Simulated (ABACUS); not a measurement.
# BP (P6_3mc) in ABACUS: reference runs

Reference runs on BP: the cell as given and a disturbed copy.

Everything below comes from runs of ABACUS 3.10.1. Logs are shortened: lines on timing, memory, paths and dates and some standing lists are left out, and cuts for length are marked.

### Step 1. The crystal as given

Symmetry: P6_3mc, No. 186, hexagonal system. The conventional cell has a = 3.188 Å, b = 3.188 Å, c = 5.290 Å, α = 90.00°, β = 90.00°, γ = 120.00°. P (site symmetry 3m) is surrounded by 4 B at 1.96 to 1.98 Å. B (site symmetry 3m) is surrounded by 4 P at 1.96 to 1.98 Å.

Measurements of this composition are mostly on another form, of space group No. 216.

### Step 2. Single point, PBE

Contents of INPUT:

```
INPUT_PARAMETERS
suffix              BP
calculation         scf
basis_type          pw
pseudo_dir          ./
symmetry            1
dft_functional      pbe
ecutwfc             76
pseudo_rcut         10
nspin               1
nbands              12
ks_solver           dav
smearing_method     fd
smearing_sigma      0.00367493
scf_thr             1e-08
scf_nmax            100
mixing_type         broyden
mixing_beta         0.7
cal_force           1
cal_stress          1
kpar                4
```

Contents of STRU:

```
ATOMIC_SPECIES
P 30.9738 P.upf
B 10.8100 B.upf

LATTICE_CONSTANT
1.8897261246

LATTICE_VECTORS
3.1883156361 0.0000000000 0.0000000000
-1.5941578181 2.7611623362 0.0000000000
0.0000000000 0.0000000000 5.2900735300

ATOMIC_POSITIONS
Direct

P
0.0
2
0.3333333333 0.6666666667 0.3745926600 1 1 1
0.6666666667 0.3333333333 0.8745926600 1 1 1

B
0.0
2
0.3333333333 0.6666666667 0.0004073400 1 1 1
0.6666666667 0.3333333333 0.5004073400 1 1 1
```

Contents of KPT:

```
K_POINTS
0
Gamma
10 10 5 0 0 0
```

Potentials or basis: PseudoDojo NC SR 0.4.1 PBE standard, plane waves.

Run with:

```
OMP_NUM_THREADS=1 mpirun -np 4 abacus > log
```

running log:

```text
ABACUS v3.10.1

               Atomic-orbital Based Ab-initio Computation at UStc

 ------------------------------------------------------------------------------------

 READING GENERAL INFORMATION
                           global_out_dir = OUT.BP/
                           global_in_card = INPUT
                               pseudo_dir = ./
                              orbital_dir =
                                    DSIZE = 4
                                    GSIZE = 1
[... 5 lines left out ...]

 READING ATOM TYPE 1
                               atom label = P
                      L=0, number of zeta = 1
                      L=1, number of zeta = 1
                      L=2, number of zeta = 1
             number of atom for this type = 2

 READING ATOM TYPE 2
                               atom label = B
                      L=0, number of zeta = 1
                      L=1, number of zeta = 1
                      L=2, number of zeta = 1
             number of atom for this type = 2

                        TOTAL ATOM NUMBER = 4
DIRECT COORDINATES
    atom                   x                   y                   z     mag                  vx                  vy                  vz
taud_P1            0.3333333333        0.6666666667        0.3745926600  0.0000        0.0000000000        0.0000000000        0.0000000000
taud_P2            0.6666666667        0.3333333333        0.8745926600  0.0000        0.0000000000        0.0000000000        0.0000000000
taud_B1            0.3333333333        0.6666666667        0.0004073400  0.0000        0.0000000000        0.0000000000        0.0000000000
taud_B2            0.6666666667        0.3333333333        0.5004073400  0.0000        0.0000000000        0.0000000000        0.0000000000

                          Volume (Bohr^3) = 314.276
                             Volume (A^3) = 46.5709

 Lattice vectors: (Cartesian coordinate: in unit of a_0)
             +3.18832                  +0                  +0
             -1.59416            +2.76116                  +0
                   +0                  +0            +5.29007
 Reciprocal vectors: (Cartesian coordinate: in unit of 2 pi/a_0)
            +0.313645           +0.181083                  -0
                   -0           +0.362166                  -0
                   +0                  -0           +0.189033
 The esolver type has been set to : ksdft_pw

                PAO radial cut off (Bohr) = 10

 Read in pseudopotential file is P.upf
                     pseudopotential type = NC
          exchange-correlation functional = PBE
                 nonlocal core correction = 1
                        valence electrons = 5
                                     lmax = 2
                           number of zeta = 2
                     number of projectors = 6
                           L of projector = 0
[... 5 lines left out ...]
                PAO radial cut off (Bohr) = 10

 Read in pseudopotential file is B.upf
                     pseudopotential type = NC
          exchange-correlation functional = PBE
                 nonlocal core correction = 1
                        valence electrons = 3
                                     lmax = 1
                           number of zeta = 2
                     number of projectors = 4
                           L of projector = 0
                           L of projector = 0
                           L of projector = 1
                           L of projector = 1
     initial pseudo atomic orbital number = 16

 SETUP THE ELECTRONS NUMBER
             electron number of element P = 5
       total electron number of element P = 10
             electron number of element B = 3
       total electron number of element B = 6
            AUTOSET number of electrons:  = 16
                           occupied bands = 8
                                   NBANDS = 12
                                   NLOCAL = 36

 SETUP THE PLANE WAVE BASIS
 energy cutoff for charge/potential (unit:Ry) = 304
            fft grid for charge/potential = [ 36, 36, 60 ]
                        fft grid division = [ 1, 1, 1 ]
        big fft grid for charge/potential = [ 36, 36, 60 ]
                                     nbxx = 77760
                                     nrxx = 77760

 SETUP PLANE WAVES FOR CHARGE/POTENTIAL
                    number of plane waves = 28195
                         number of sticks = 757

 PARALLEL PW FOR CHARGE/POTENTIAL
     PROC   COLUMNS(POT)             PW
        1            757          28195
 --------------- sum -------------------
        1            757          28195
[... 53 lines left out ...]
                                       S4 = 0
                                       S6 = 0
               POINT GROUP IN SPACE GROUP = C_6v

 SETUP K-POINTS
                                    nspin = 1
                   Input type of k points = Monkhorst-Pack(Gamma)
                                   nkstot = 500
                       right hand lattice = 1
(for reciprocal lattice: )
                             BRAVAIS TYPE = 4
                     BRAVAIS LATTICE NAME = 04. Hexagonal cell
                                    ibrav = 4
                       right hand lattice = 1
(for k-lattice: )
                             BRAVAIS TYPE = 4
                     BRAVAIS LATTICE NAME = 04. Hexagonal cell
                                    ibrav = 4
                       right hand lattice = 1
                        ROTATION MATRICES = 24
                               nkstot_ibz = 42
K-POINTS REDUCTION ACCORDING TO SYMMETRY
     IBZ    DIRECT_X    DIRECT_Y    DIRECT_Z  WEIGHT  ibz2bz
       1  0.00000000  0.00000000  0.00000000  0.0020       0
       2 -0.10000000  0.10000000  0.00000000  0.0120       1
       3 -0.20000000  0.20000000  0.00000000  0.0120       2
       4 -0.30000000  0.30000000  0.00000000  0.0120       3
       5 -0.40000000  0.40000000  0.00000000  0.0120       4
       6  0.50000000  0.50000000  0.00000000  0.0060       5
[... 22 lines left out ...]
      29  0.00000000  0.00000000  0.40000000  0.0040     200
      30 -0.10000000  0.10000000  0.40000000  0.0240     201
[... 12 further k points ...]

                               nkstot now = 42
[... K-POINTS DIRECT COORDINATES: 42 rows ...]

           k-point number in this process = 11
       minimum distributed K point number = 10
[... stars of the k points ...]

[... K-POINTS CARTESIAN COORDINATES: 11 rows ...]

[... K-POINTS DIRECT COORDINATES: 11 rows ...]

 SETUP PLANE WAVES FOR WAVE FUNCTIONS
     energy cutoff for wavefunc (unit:Ry) = 76
              fft grid for wave functions = [ 36, 36, 60 ]
                    number of plane waves = 4975
                         number of sticks = 241

 PARALLEL PW FOR WAVE FUNCTIONS
     PROC   COLUMNS(POT)             PW
        1            241           4975
 --------------- sum -------------------
        1            241           4975

 SETUP NONLOCAL PSEUDOPOTENTIALS IN PLANE WAVE BASIS
 P non-local projectors:
 projector 1 L=0
 projector 2 L=0
 projector 3 L=1
 projector 4 L=1
 projector 5 L=2
 projector 6 L=2
 B non-local projectors:
 projector 1 L=0
 projector 2 L=0
 projector 3 L=1
 projector 4 L=1
      TOTAL NUMBER OF NONLOCAL PROJECTORS = 52

 Init Non-Local PseudoPotential table :
 Init Non-Local-Pseudopotential done.

                                     npwx = 3549

 Make real space PAO into reciprocal space.
       max mesh points in Pseudopotential = 1001
     dq(describe PAO in reciprocal space) = 0.01
                                    max q = 1050

 number of pseudo atomic orbitals for P is 2
WARNING: norm of atomic wavefunction # 2 of atomic type P is 0.999977, renormalized

 number of pseudo atomic orbitals for B is 2
WARNING: norm of atomic wavefunction # 2 of atomic type B is 0.999877, renormalized

 -------------------------------------------
 SELF-CONSISTENT
 -------------------------------------------
                                 init_chg = atomic

 PW ALGORITHM --------------- ION=   1  ELEC=   1--------------------------------

 Density error is 0.316678358236
                          Error Threshold = 0.01
----------------------------------------------------------
     Energy           Rydberg                 eV
----------------------------------------------------------
 E_KohnSham     -39.5219456665       -537.7236571103
 E_Harris       -38.9821216089       -530.3789740103
 E_Fermi        0.6975347664         9.4904473764
----------------------------------------------------------
[... 63 lines left out ...]
 Density error is 2.44762090501e-09
                          Error Threshold = 7.14922036951e-10
----------------------------------------------------------
     Energy           Rydberg                 eV
----------------------------------------------------------
 E_KohnSham     -39.5841345395       -538.5697801363
 E_KS(sigma->0) -39.5841345336       -538.5697800550
 E_Harris       -39.5840784953       -538.5690176147
 E_band         3.2712467476         44.5075953318
 E_one_elec     13.1114697503        178.3906977591
 E_Hartree      2.5649753732         34.8982803047
 E_xc           -13.2978295525       -180.9262529474
 E_Ewald        -41.9627500985       -570.9325050903
 E_entropy(-TS) -0.0000000119        -0.0000001625
 E_descf        0.0000000000         0.0000000000
 E_exx          0.0000000000         0.0000000000
 E_Fermi        0.7455660822         10.1439469540
----------------------------------------------------------

 charge density convergence is achieved
 final etot is -538.56978014 eV
 EFERMI = 10.143946954 eV

 STATE ENERGY(eV) AND OCCUPATIONS    NSPIN == 1
 1/11 kpoint (Cartesian) = 0.0000 0.0000 0.0000 (3549 pws)
       1       -6.21751     0.00400000
       2       -2.97918     0.00400000
       3       0.216476     0.00400000
       4        7.47137     0.00400000
       5        7.47137     0.00400000
       6        9.15191     0.00400000
       7        9.59024     0.00399994
       8        9.59024     0.00399994
       9        12.3409    3.30547e-22
      10        12.3409    3.30547e-22
      11        12.7921    3.98379e-26
      12        12.8059    3.02487e-26
[... 57 lines left out ...]
 6/11 kpoint (Cartesian) = 0.15682 0.27162 0.0000 (3510 pws)
       1       -3.05863      0.0120000
       2       -1.59366      0.0120000
       3       0.963506      0.0120000
       4        2.31547      0.0120000
       5        3.16487      0.0120000
       6        5.23483      0.0120000
       7        5.35736      0.0120000
       8        7.51698      0.0120000
       9        10.7832    3.36067e-08
      10        13.3486    1.75189e-30
      11        14.0704    9.43047e-37
      12        14.3293    5.32038e-39

[... levels at 5 further k points ...]

------------------------------------------------------------------------------------------
 TOTAL-FORCE (eV/Angstrom)
------------------------------------------------------------------------------------------
                        P1         0.0000000000         0.0000000000        -0.0048300383
                        P2         0.0000000000         0.0000000000        -0.0048300383
                        B1         0.0000000000         0.0000000000         0.0048300383
                        B2         0.0000000000         0.0000000000         0.0048300383
------------------------------------------------------------------------------------------

----------------------------------------------------------------
 TOTAL-STRESS (KBAR)
----------------------------------------------------------------
        16.1800405690         0.0000000003         0.0000000000
         0.0000000003        16.1800405684         0.0000000000
         0.0000000000         0.0000000000        13.3674047080
----------------------------------------------------------------
 TOTAL-PRESSURE: 15.242495 KBAR

 --------------------------------------------
 !FINAL_ETOT_IS -538.5697801362751989 eV
 --------------------------------------------
```

Wall time 7.8 s (4 MPI ranks of Intel Xeon Platinum 8488C (Sapphire Rapids), shared host); peak memory 0.36 GiB.

What came out:

| Property | Result |
| --- | --- |
| Free energy | -538.5698 eV |
| Pressure | 1.5 GPa |
| Largest force | 0.005 eV/Å |
| Band gap on the k mesh | 1.18 eV, indirect (least direct gap 2.75 eV) |

Forces in eV/Å, atoms in the order of the input:
```
P    0.000  0.000 -0.005
P    0.000  0.000 -0.005
B    0.000  0.000  0.005
B    0.000  0.000  0.005
```

Levels at points of the mesh, in eV from the valence-band top:
| k point | band 5 | band 6 | band 7 | band 8 | band 9 | band 10 | band 11 | band 12 |
| --- | --- | --- | --- | --- | --- | --- | --- | --- |
| (0.00, 0.00, 0.00) | -2.12 | -0.44 | 0.00 | 0.00 | 2.75 | 2.75 | 3.20 | 3.22 |
| (0.50, 0.50, 0.00) | -6.43 | -4.36 | -4.23 | -2.07 | 1.19 | 3.76 | 4.48 | 4.74 |

Caveat: there are fewer bands than atomic start orbitals, so a level may be missed at k points of high symmetry; an odd mesh through Γ misses points on the zone boundary, where band edges often lie. A hybrid or GW would open this gap; PBE tends to underestimate it.

### Step 3. Single point, PBE (atoms moved at random, drawn with an rms of 0.05 Å)

INPUT is that of step 2.

Contents of STRU:

```
ATOMIC_SPECIES
P 30.9738 P.upf
B 10.8100 B.upf

LATTICE_CONSTANT
1.8897261246

LATTICE_VECTORS
3.1883156361 0.0000000000 0.0000000000
-1.5941578181 2.7611623362 0.0000000000
0.0000000000 0.0000000000 5.2900735300

ATOMIC_POSITIONS
Direct

P
0.0
2
0.3240240000 0.6627200000 0.3748500000 1 1 1
0.6634820000 0.3370210000 0.8802590000 1 1 1

B
0.0
2
0.3293660000 0.6654970000 0.0073160000 1 1 1
0.6718920000 0.3344660000 0.5003800000 1 1 1
```

KPT is that of step 2.

Potentials or basis: PseudoDojo NC SR 0.4.1 PBE standard, plane waves.

Run with:

```
OMP_NUM_THREADS=1 mpirun -np 4 abacus > log
```

running log:

```text
ABACUS v3.10.1

               Atomic-orbital Based Ab-initio Computation at UStc

 ------------------------------------------------------------------------------------

 READING GENERAL INFORMATION
                           global_out_dir = OUT.BP/
                           global_in_card = INPUT
                               pseudo_dir = ./
                              orbital_dir =
                                    DSIZE = 4
                                    GSIZE = 1
[... 5 lines left out ...]

 READING ATOM TYPE 1
                               atom label = P
                      L=0, number of zeta = 1
                      L=1, number of zeta = 1
[... 425 lines left out ...]
       4        2.21577     0.00400000
       5        3.20587     0.00400000
       6        5.25851     0.00400000
       7        5.27992     0.00400000
       8        7.58531     0.00400000
       9        10.8283    1.25884e-08
      10        13.4190    3.95434e-31
      11        14.0522    1.25174e-36
      12        14.4115    9.47821e-40

[... levels at 57 further k points ...]

------------------------------------------------------------------------------------------
 TOTAL-FORCE (eV/Angstrom)
------------------------------------------------------------------------------------------
                        P1         0.7099378511         0.2913458724         0.4579428033
                        P2         0.1497454073        -0.2455456299        -0.3537002227
                        B1        -0.1266246466         0.2085260058        -0.4753971186
                        B2        -0.7330586118        -0.2543262483         0.3711545380
------------------------------------------------------------------------------------------

----------------------------------------------------------------
 TOTAL-STRESS (KBAR)
----------------------------------------------------------------
        22.9821050904         7.7047163467        -9.0198375564
         7.7047163467        10.1529354367        -0.8191070516
        -9.0198375564        -0.8191070516        18.3730122411
----------------------------------------------------------------
 TOTAL-PRESSURE: 17.169351 KBAR

 --------------------------------------------
 !FINAL_ETOT_IS -538.5385698751426844 eV
 --------------------------------------------
```

Wall time 45 s (4 MPI ranks of Intel Xeon Platinum 8488C (Sapphire Rapids), shared host); peak memory 0.52 GiB.

What came out:

```
Free energy            : -538.5386 eV
Pressure               : 1.7 GPa
Largest force          : 0.894 eV/Å
Band gap on the k mesh : 1.00 eV, indirect (least direct gap 2.47 eV)
```

Forces in eV/Å, atoms in the order of the input:
```
P    0.710  0.291  0.458
P    0.150 -0.246 -0.354
B   -0.127  0.209 -0.475
B   -0.733 -0.254  0.371
```

Caveat: there are fewer bands than atomic start orbitals, so a level may be missed at k points of high symmetry; an odd mesh through Γ misses points on the zone boundary, where band edges often lie.
